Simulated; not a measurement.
B (R-3m) from a database of computed structures at its r2SCAN geometry, run in a PAW code at 2 levels of theory. No spin polarisation and no zero-point or thermal motion.

The r2SCAN input:
```yaml
crystal:
  lattice:
    - [2.4494057263, 1.4141650555, 4.1712016533]
    - [-2.4494057263, 1.4141650555, 4.1712016533]
    - [0.0, -2.8283301109, 4.1712016533]
  atoms:
    - { symbol: B, position: [0.0098644462, 0.6544314414, 0.0098644462] }
    - { symbol: B, position: [0.0098644462, 0.0098644462, 0.6544314414] }
    - { symbol: B, position: [0.6544314414, 0.0098644462, 0.0098644462] }
    - { symbol: B, position: [0.3455685586, 0.9901355538, 0.9901355538] }
    - { symbol: B, position: [0.9901355538, 0.3455685586, 0.9901355538] }
    - { symbol: B, position: [0.9901355538, 0.9901355538, 0.3455685586] }
    - { symbol: B, position: [0.2204984653, 0.6317585049, 0.2204984653] }
    - { symbol: B, position: [0.2204984653, 0.2204984653, 0.6317585049] }
    - { symbol: B, position: [0.6317585049, 0.2204984653, 0.2204984653] }
    - { symbol: B, position: [0.3682414951, 0.7795015347, 0.7795015347] }
    - { symbol: B, position: [0.7795015347, 0.3682414951, 0.7795015347] }
    - { symbol: B, position: [0.7795015347, 0.7795015347, 0.3682414951] }
kpoints:
  mp_grid: { grid: [6, 6, 6] }
  band_path:
    path:
      - [0.0, 0.0, 0.0]
      - [0.5, 0.5, 0.5]
      - [0.7567054954, 0.2432945046, 0.5]
      - [0.5, -0.2432945046, 0.2432945046]
      - [0.5, 0.0, 0.0]
      - [0.3716472523, -0.3716472523, 0.0]
      - [0.6283527477, 0.0, 0.3716472523]
      - [0.5, 0.0, 0.5]
      - [0.260417, -0.317708, -0.317708]
      - [0.1, 0.1, 0.1]
    npoints: 1
hamiltonian:
  xc: r2scan
scf:
  occupations: { method: fixed }
  n_extra_bands: 7
output:
  forces: true
  stress: true
  eigenvalues: true
```

Main results, then, where recorded, the levels near the gap in eV from the Fermi energy (columns number the bands from 0), one row a point of the path (Γ, T, H₂, H₀, L, S₀, S₂, F, (0.260, -0.318, -0.318), Γ–T (0.20)):
```
Crystal: 12 atoms, lattice volume = 86.691 Å³
Symmetry: 12 space group operations
Space group: R-3m (ITA 166)
```
```
Basis set: ecut = 500 eV, 2193 PW (Γ)
k-points: 32 of 216
SCF converged after 7 iterations
Free energy (F): -1878.648197 eV
Fermi energy:    9.087025 eV
--- Forces (eV/Å), atoms counted from 1 ---
  atom   1  B       0.00197    -0.00114    -0.00078
  atom   2  B       0.00000      0.00228    -0.00078
  atom   3  B     -0.00197    -0.00114    -0.00078
  atom   4  B       0.00197      0.00114      0.00078
  atom   5  B     -0.00197      0.00114      0.00078
  atom   6  B       0.00000    -0.00228      0.00078
  atom   7  B     -0.00061      0.00035      0.00086
  atom   8  B       0.00000    -0.00070      0.00086
  atom   9  B       0.00061      0.00035      0.00086
  atom  10  B     -0.00061    -0.00035    -0.00086
  atom  11  B       0.00061    -0.00035    -0.00086
  atom  12  B       0.00000      0.00070    -0.00086
--- Stress (GPa, compression-positive) ---
       -0.017715       0.000000       0.000000
        0.000000      -0.017715       0.000000
        0.000000       0.000000       0.023286
  P = ⅓ Tr σ = -0.0040 GPa (-0.040 kbar)
```
```tsv
band_14	band_15	band_16	band_17	band_18	band_19	band_20
-1.390	-0.915	-0.915	-0.383	1.674	4.906	4.906
-3.083	-1.921	-1.921	0.000	2.891	3.011	3.011
-2.600	-2.402	-2.034	-1.896	1.908	2.926	3.370
-2.600	-2.402	-2.034	-1.896	1.908	2.926	3.370
-2.729	-2.078	-1.777	-0.666	2.160	3.461	3.986
-2.881	-2.587	-2.091	-1.833	2.067	2.425	3.439
-2.881	-2.587	-2.091	-1.833	2.067	2.425	3.439
-3.035	-2.766	-2.216	-2.078	1.639	2.928	3.057
-2.976	-2.571	-1.870	-1.713	1.603	3.422	3.523
-1.488	-1.165	-1.165	-0.350	1.688	4.848	4.848
```

With r2SCAN the valence top lies at T and the conduction bottom at k = (0.260, -0.318, -0.318), 1.60 eV higher; the smallest vertical gap, at Γ–T (0.20 of the way from Γ), is 2.04 eV.

Problem. Another run on the same cell gave
```
Basis set: ecut = 420 eV, 1693 PW (Γ)
k-points: 13 of 64
hybrid outer 1: dexx = +8.871e-3 eV, tail = 1.09e-5 eV
hybrid outer 2: dexx = +1.179e-7 eV, tail = 6.58e-9 eV, Δε = 1.09e-3 eV, ΔF = 2.44e-3 eV/Å
hybrid SCF converged: 2 outer / 9 inner (+4 warm-up)
Free energy (F): -1872.279123 eV
Fermi energy:    8.730593 eV
--- Forces (eV/Å), atoms counted from 1 ---
  atom   1  B     -0.00805      0.00465      0.05546
  atom   2  B       0.00000    -0.00929      0.05546
  atom   3  B       0.00805      0.00465      0.05546
  atom   4  B     -0.00805    -0.00465    -0.05546
  atom   5  B       0.00805    -0.00465    -0.05546
  atom   6  B       0.00000      0.00929    -0.05546
  atom   7  B     -0.00131      0.00076    -0.01700
  atom   8  B       0.00000    -0.00151    -0.01700
  atom   9  B       0.00131      0.00076    -0.01700
  atom  10  B     -0.00131    -0.00076      0.01700
  atom  11  B       0.00131    -0.00076      0.01700
  atom  12  B       0.00000      0.00151      0.01700
--- Stress (GPa, compression-positive) ---
       -2.498261       0.000000       0.000000
        0.000000      -2.498261       0.000000
        0.000000       0.000000      -1.469919
  P = ⅓ Tr σ = -2.1555 GPa (-21.555 kbar)
```
```tsv
band_14	band_15	band_16	band_17	band_18	band_19	band_20
-1.498	-1.116	-1.116	-0.396	2.102	5.647	5.647
-3.221	-2.005	-2.005	0.000	3.475	3.617	3.617
-2.775	-2.507	-2.186	-2.075	2.492	3.520	3.993
-2.775	-2.507	-2.186	-2.075	2.492	3.520	3.993
-2.859	-2.212	-1.839	-0.850	2.638	4.175	4.563
-3.011	-2.785	-2.210	-2.009	2.657	3.012	4.077
-3.011	-2.785	-2.210	-2.009	2.657	3.012	4.077
-3.168	-2.948	-2.332	-2.193	2.153	3.462	3.753
-3.198	-2.783	-1.992	-1.805	2.140	4.088	4.110
-1.611	-1.370	-1.370	-0.362	2.137	5.527	5.527
```
Which level of theory gave it?

Solution. It is HSE06, judged by the exchange loop and the size of the gap (a near hybrid could fit too), on 4×4×4; the blocks that differ from the first input, but for the band path:
```yaml
kpoints:
  mp_grid: { grid: [4, 4, 4] }
hamiltonian:
  xc: hse06
```
The HSE06 gap is indirect, 2.10 eV (T to Γ), below the direct gap of 2.50 eV at Γ. The lowest empty level at k = (0.260, -0.318, -0.318) lies only 38 meV higher, so the place of the conduction bottom isn't settled. The mean pressure at these positions is -2.2 GPa, compression counted positive. The stress of a hybrid is loosely converged here.

Small level splittings and stresses of the hybrids carry the error of their coarser meshes.

Totals of different functionals can't be compared.

Run times: 5 timed runs behind this (inputs of 12 atoms) took 19 to 52 s of wall time each (median 28 s), on one NVIDIA H100 GPU, with 2 threads of AMD EPYC 7R13 (Zen 3). For example: r2SCAN single point, 19 s; r2SCAN relaxation, 34 s; HSE06 single point, 52 s. The times give a sense of scale, and aren't a controlled comparison. The hosts were shared, and the program was a development build.
